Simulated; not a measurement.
LaH2: settings compared

The input file (plane waves):

```yaml
crystal:
  lattice:
    - [0.0, 2.842502, 2.842502]
    - [2.842502, 0.0, 2.842502]
    - [2.842502, 2.842502, 0.0]
  atoms:
    - { symbol: La, position: [0.0, 0.0, 0.0] }
    - { symbol: H, position: [0.25, 0.25, 0.25] }
    - { symbol: H, position: [0.75, 0.75, 0.75] }
  symmetry: { tolerance: 0.0003 }
kpoints:
  mp_grid: { grid: [6, 6, 6], shift: [0, 0, 0] }
magnetization:
  spin_polarized: false
scf:
  occupations: { method: fermi_dirac }
hamiltonian:
  pseudopotentials: { kind: paw }
  xc: r2scan
basis:
  ecutwfc: 500
output:
  forces: true
  stress: true
  eigenvalues: true
```

The command:

```bash
dft run input.yaml --threads 1 --pin off --max-ram 2560MiB --backend cpu --events-out ev --progress --plain --runs-dir out
```

Origin of the cell: a database entry, scaled a little.

The smearing width isn't typed, so it takes its default of 0.1 eV.

Output of this run (shortened):

```
SCF iter   1: F=—  HF=-6298.753053 eV  Δρ=7.78e-3  dr2=3.19e-2  dr2_τ=6.04e-3
SCF iter   2: F=—  HF=-6298.797303 eV  Δρ=2.34e-3  dr2=1.57e-3  dr2_τ=3.11e-4
SCF iter   3: F=—  HF=-6298.797729 eV  Δρ=7.83e-4  dr2=1.33e-4  dr2_τ=1.08e-5
SCF iter   4: F=—  HF=-6298.797880 eV  Δρ=1.49e-4  dr2=5.21e-6  dr2_τ=2.82e-7
SCF iter   5: F=—  HF=-6298.797889 eV  Δρ=1.36e-5  dr2=8.23e-8  dr2_τ=4.24e-9
SCF iter   6: F=-6298.797889 eV  HF=-6298.797889 eV  Δρ=1.27e-6  dr2=8.90e-10  dr2_τ=2.28e-11
SCF 1 converged in 6 iterations: F = -6298.797889 eV  dr2 = 8.90e-10
SCF converged after 6 iterations
Free energy (F): -6298.797889 eV
Harris-Foulkes:  -6298.797889 eV  (|F-HF|=1.67e-9)
Internal energy: -6298.775544 eV  (E = F + TS)
E sigma→0 (E₀):  -6298.786717 eV
Entropy (-TS):   -0.022345 eV (-7.448 meV/atom)
Fermi energy:    9.148868 eV
--- Per-component energies (eV) ---
  E_band       = -71.514773
  E_kinetic    = 218.273807
  E_local      = -380.084477  (includes V_loc(G=0)·N_el)
  E_nonlocal   = 96.388479
  E_hartree    = 117.192101
  E_xc         = -150.481385
  E_vxc        = -185.392606  (∫ρ·V_xc dr)
  E_paw        = -5438.480087  (= ΣΔE_a)
  E_vpaw       = -64.077966  (= ΣTr[D̂ρ^β])
  E_aug_tail   = -0.000838  (compensation charges beyond the density's cutoff)
  E_vtau       = 8.994369  (kinetic-family band-sum trace: ∫τ·v_τ [+ j·A + Jᵃ·Aᵃ] dr)
  E_ewald      = -761.651657
  E_core_change = 0.068512  (= ΣΔE_core)
  E_smearing   = -0.022345  (= −TS)
  Σ components = -6298.797889   (vs F -6298.797889, Δ=0.00e0)
--- Forces (eV/Å), atoms counted from 1 ---
  atom   1  La    -0.000000     0.000000    -0.000000
  atom   2  H     -0.000000    -0.000000     0.000000
  atom   3  H     -0.000000    -0.000000    -0.000000
  max |Σ_I F_I| component: 1.08e-19 eV/Å
--- Stress (GPa, compression-positive) ---
       -0.617131       0.000000      -0.000000
       -0.000000      -0.617131      -0.000000
        0.000000      -0.000000      -0.617131
  P = ⅓ Tr σ = -0.6171 GPa (-6.171 kbar)
```

The same input was run again with these changes:

1. `scf.occupations.method` fermi_dirac → cold; `scf.occupations.width` default → 0.001; `scf.algorithm` default → direct_min
2. `hamiltonian.dispersion` default → d4; `accuracy` default → low
3. `hamiltonian.hubbard` default → { sites: [{ species: La, l: f, u_eff: 4.0 }], double_counting: amf }; `kpoints.mp_grid.grid` [6, 6, 6] → [4, 4, 4]
4. `basis.ecutrho_ratio` default → 6; `hamiltonian.hubbard` default → { sites: [{ species: La, l: f, u_eff: 4.0 }], double_counting: fll }; `scf.eigensolver.kind` default → davidson; `basis.precision` default → f64

```
 run        end  SCF iterations  P (GPa)  max force component (eV/Å)  moment (μB)  ΔE(σ→0) (meV/atom)
base  converged               6    -0.62                       0.000            –                   0
   1  converged               6    -0.66                       0.000            –                0.07
   2  converged               6    -1.60                       0.000            –                   –
   3  converged               7    -0.67                       0.000            –                   –
   4  converged               8     0.28                       0.000            –                   –
```

Energies are compared only where functional, datasets, charge and starting cell are the same.

Not properties of the system: run 2 (too coarse or loose: `accuracy` = low).

Caveats of the base run: no moments, though an odd count or open d shells may carry them; no spin-orbit coupling, though heavy elements are present; the k mesh is coarse if the cell is a metal.

The base run took 1.7 s of wall time on 1 CPU thread(s) of a shared host, from the program's own first density.
